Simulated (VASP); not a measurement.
# BaF2 (Fm-3m) in VASP: single point with HSE06

Aim: the single point of BaF2 with HSE06.

Program: VASP 6.6.1. These are calculated values, not measurements. Logs are shortened: lines on timing, memory, paths and dates and some standing lists are left out, and cuts for length are marked.

## (1) The cell of the first run

The structure is cubic, space group Fm-3m (No. 225). Conventional cell: a = 6.208 Å, b = 6.208 Å, c = 6.208 Å, α = 90.00°, β = 90.00°, γ = 90.00°. Within 3.5 Å of Ba (site symmetry m-3m) lie 8 F at 2.69 Å. F (site symmetry -43m) has 4 Ba at 2.69 Å and 6 F at 3.10 Å within 3.5 Å.

## (2) Single point, HSE06

Input file POSCAR:

```
BaF2
1.0
    0.0000000000      3.1038031812      3.1038031812
    3.1038031812      0.0000000000      3.1038031812
    3.1038031812      3.1038031812      0.0000000000
Ba F
1 2
Direct
    0.0000000000      0.0000000000      0.0000000000
    0.2500000000      0.2500000000      0.2500000000
    0.7500000000      0.7500000000      0.7500000000
```

Input file INCAR.step1:

```
SYSTEM = BaF2
PREC = Accurate ; ENCUT = 520
EDIFF = 1E-5 ; ISMEAR = 0
SIGMA = 0.01 ; LREAL = .FALSE.
LASPH = .TRUE. ; NELM = 60
ALGO = Normal ; ISIF = 2
LWAVE = .TRUE. ; LCHARG = .FALSE.
NBANDS = 19 ; GGA = PE
LUSENCCL = .FALSE.
```

Input file INCAR.step2:

```
SYSTEM = BaF2
PREC = Accurate ; ENCUT = 520
EDIFF = 1E-7 ; ISMEAR = 0
SIGMA = 0.01 ; LREAL = .FALSE.
LASPH = .TRUE. ; NELM = 60
ALGO = Normal ; ISIF = 2
LWAVE = .FALSE. ; LCHARG = .FALSE.
GGA = PE ; LHFCALC = .TRUE.
HFSCREEN = 0.2079 ; PRECFOCK = Normal
NBANDS = 19 ; ISTART = 1
LUSENCCL = .FALSE.
```

Input file KPOINTS:

```
Automatic mesh
0
G
  4 4 4
  0 0 0
```

Potentials or basis: VASP PAW PBE potentials, release 64 (Ba_sv, F).

Launch:

```
cat potpaw_PBE.64/Ba_sv/POTCAR potpaw_PBE.64/F/POTCAR > POTCAR
cp INCAR.step1 INCAR
mpirun -np 1 vasp_std > vasp.out
cp INCAR.step2 INCAR
mpirun -np 1 vasp_std > vasp.out
```

OUTCAR:

```text
SYSTEM = BaF2
   PREC = Accurate
   ENCUT = 520
   EDIFF = 1E-7
   ISMEAR = 0
   LREAL = .FALSE.
   LASPH = .TRUE.
   NELM = 60
   ISIF = 2
   GGA = PE
   LHFCALC = .TRUE.
   HFSCREEN = 0.2079
   PRECFOCK = Normal
   ISTART = 1

 ion  position               nearest neighbor table
   1  0.000  0.000  0.000-   3 2.69   3 2.69   3 2.69   2 2.69   3 2.69   2 2.69   2 2.69   2 2.69

   2  0.250  0.250  0.250-   1 2.69   1 2.69   1 2.69   1 2.69
   3  0.750  0.750  0.750-   1 2.69   1 2.69   1 2.69   1 2.69

  LATTYP: Found a face centered cubic cell.
 ALAT       =     6.2076063624

  Lattice vectors:

 A1 = (   0.0000000000,   3.1038031812,   3.1038031812)
 A2 = (   3.1038031812,   0.0000000000,   3.1038031812)
 A3 = (   3.1038031812,   3.1038031812,   0.0000000000)

Analysis of symmetry for initial positions (statically):
=====================================================================
 Subroutine PRICEL returns:
 Original cell was already a primitive cell.

 Routine SETGRP: Setting up the symmetry group for a
 face centered cubic supercell.

 Subroutine GETGRP returns: Found 48 space group operations
 (whereof 48 operations were pure point group operations)
 out of a pool of 48 trial point group operations.

The static configuration has the point symmetry O_h .

Analysis of symmetry for dynamics (positions and initial velocities):
=====================================================================
 Subroutine PRICEL returns:
 Original cell was already a primitive cell.

 Routine SETGRP: Setting up the symmetry group for a
 face centered cubic supercell.

 Subroutine GETGRP returns: Found 48 space group operations
 (whereof 48 operations were pure point group operations)
 out of a pool of 48 trial point group operations.

The dynamic configuration has the point symmetry O_h .

 Subroutine INISYM returns: Found 48 space group operations
 (whereof 48 operations are pure point group operations),
 and found     1 'primitive' translations

----------------------------------------------------------------------------------------

                                     Primitive cell

  volume of cell :      59.8016

  direct lattice vectors                    reciprocal lattice vectors
[... 77 lines left out ...]
   NFREE  =      0    steps in history (QN), initial steepest desc. (CG)
   ISIF   =      2    stress and relaxation
   ISYM   =      3    0-nonsym 1-usesym 2-fastsym
   POTIM  = 0.5000    time-step for ionic-motion
   TEBEG  =    0.0;   TEEND  =   0.0 temperature during run
   PSTRESS=    0.0 pullay stress
   NELECT =      24.0000    total number of electrons
   NUPDOWN=      -1.0000    fix difference up-down
   EMIN   =  10.00;   EMAX   =-10.00  energy-range for DOS
   EFERMI =   0.00;   METHOD = LEGACY
   ISMEAR =     0;   SIGMA  =   0.01  broadening in eV -4-tet -1-fermi 0-gaus
   EFERMI_NEDOS =   21; number of points for ismear=-14 and -15
   IALGO  =     38    algorithm
   IMIX   =      1    mixing-type and parameters
     AMIX     =   0.40;   BMIX     =  1.00
     AMIX_MAG =   1.60;   BMIX_MAG =  1.00
  volume/ion in A,a.u.               =      19.93       134.52
  Fermi-wavevector in a.u.,A,eV,Ry     =   1.207557  2.281952 19.839942  1.458195
  Thomas-Fermi vector in A             =   2.343191
   LORBIT       =      0    0 simple, 1 ext, 2 COOP (PROOUT), +10 PAW based schemes
   GGA     = PE    functional components
   LHFCALC =     T    Hartree Fock is set to
   PRECFOCK=normal    Normal, Fast or Accurate (Low or Medium for compatibility)
   ENCUT4O =  -1.0   cutoff for four orbital integrals eV
   NKREDX  =     1    reduce k-point grid by
   NKREDY  =     1    reduce k-point grid by
   NKREDZ  =     1    reduce k-point grid by
   AEXX    =    0.2500 exact exchange contribution
   HFSCREEN=    0.2079 screening length (either q_TF or 0.3 A-1)
   HFSCREENC=   0.2079 screening length for correlation (either q_TF or 0.3 A-1)
   ENCUTFOCK=  -1.0 apply spherical cutoff to Coloumb kernel
   IVDW    =     0    specifies the selected vdW correction
   LEPSILON=     F    determine dielectric tensor
   LRPA    =     F    only Hartree local field effects (RPA)
 non-spin polarized calculation
 Gauss-broadening in eV      SIGMA  =   0.01
  energy-cutoff  :      520.00
  volume of cell :       59.80
 maximum number of plane-waves:      1639
 NGX is ok and might be reduce to    36
  NGX = 28; NGY = 28; NGZ = 28

 number of electron      24.0000004 magnetization

 Free energy of the ion-electron system (eV)
  ---------------------------------------------------
  ext. energy  EPLUGINS =         0.00000000
  ---------------------------------------------------
  free energy    TOTEN  =       -20.37804286 eV

  energy without entropy =      -20.37804286  energy(sigma->0) =      -20.37804286

 E-fermi :  -3.5041     XC(G=0):  -7.1708

 val. band max:       -3.6373777558   @ k =  -0.2500   0.2500   0.0000
 cond. band min:       5.0344281589   @ k =   0.0000   0.0000   0.0000
 fundamental gap:      8.6718059146
 Fermi energy:        -3.5041103451

 k-point     1 :       0.0000    0.0000    0.0000
  band No.  band energies     occupation
      1     -27.7134      2.00000
      2     -24.1633      2.00000
      3     -24.0168      2.00000
      4     -11.4131      2.00000
      5     -11.4131      2.00000
      6     -11.4131      2.00000
[... 153 lines left out ...]
      6     -11.5487      2.00000
[... 11 lines left out ...]
     18      13.3074      0.00000
     19      13.5308      0.00000

------------------------ aborting loop because EDIFF is reached ----------------------------------------

  FORCE on cell =-STRESS in cart. coord.  units (eV):
  Direction    XX          YY          ZZ          XY          YZ          ZX
  --------------------------------------------------------------------------------------
  -------------------------------------------------------------------------------------
  Total        0.3729526      0.3729526      0.3729526     -0.0000000     -0.0000000      0.0000000
  in kB        9.9919831      9.9919831      9.9919831     -0.0000000     -0.0000000      0.0000000
  external PRESSURE =       9.9919831 kB  Pullay stress =       0.0000000 kB

 VOLUME and BASIS-vectors are now :
 -----------------------------------------------------------------------------
  energy-cutoff  :      520.00
  volume of cell :       59.80
      direct lattice vectors                 reciprocal lattice vectors
     0.000000000  3.103803181  3.103803181    -0.161092689  0.161092689  0.161092689
     3.103803181  0.000000000  3.103803181     0.161092689 -0.161092689  0.161092689
     3.103803181  3.103803181  0.000000000     0.161092689  0.161092689 -0.161092689

 POSITION                                       TOTAL-FORCE (eV/Angst)
 -----------------------------------------------------------------------------------
      0.00000      0.00000      0.00000        -0.000000     -0.000000      0.000000
      1.55190      1.55190      1.55190         0.000000      0.000000     -0.000000
      4.65570      4.65570      4.65570         0.000000     -0.000000      0.000000
 -----------------------------------------------------------------------------------
    total drift:                                0.000002      0.000002      0.000002

  FREE ENERGIE OF THE ION-ELECTRON SYSTEM (eV)
  ---------------------------------------------------
  free  energy   TOTEN  =       -20.3780428613 eV

  energy  without entropy=      -20.3780428613  energy(sigma->0) =      -20.37804286
```

Wall time 13 min (1 × NVIDIA H100 80GB with 1 thread of AMD EPYC 7R13 (Zen 3), shared host); peak memory 1.3 GiB.

What came out:

```yaml
Free_energy: -20.3780 eV
Pressure: 1.0 GPa
Band_gap_on_the_k_mesh: 8.67 eV (least direct gap 8.76 eV)
```

Caveat: the k points lie up to 0.44 Å⁻¹ apart; the PAW data sets were made with another functional, which shifts forces and pressure a little; spin-orbit coupling is left out, which moves the levels of the heavy elements. A k mesh can miss the band edges.
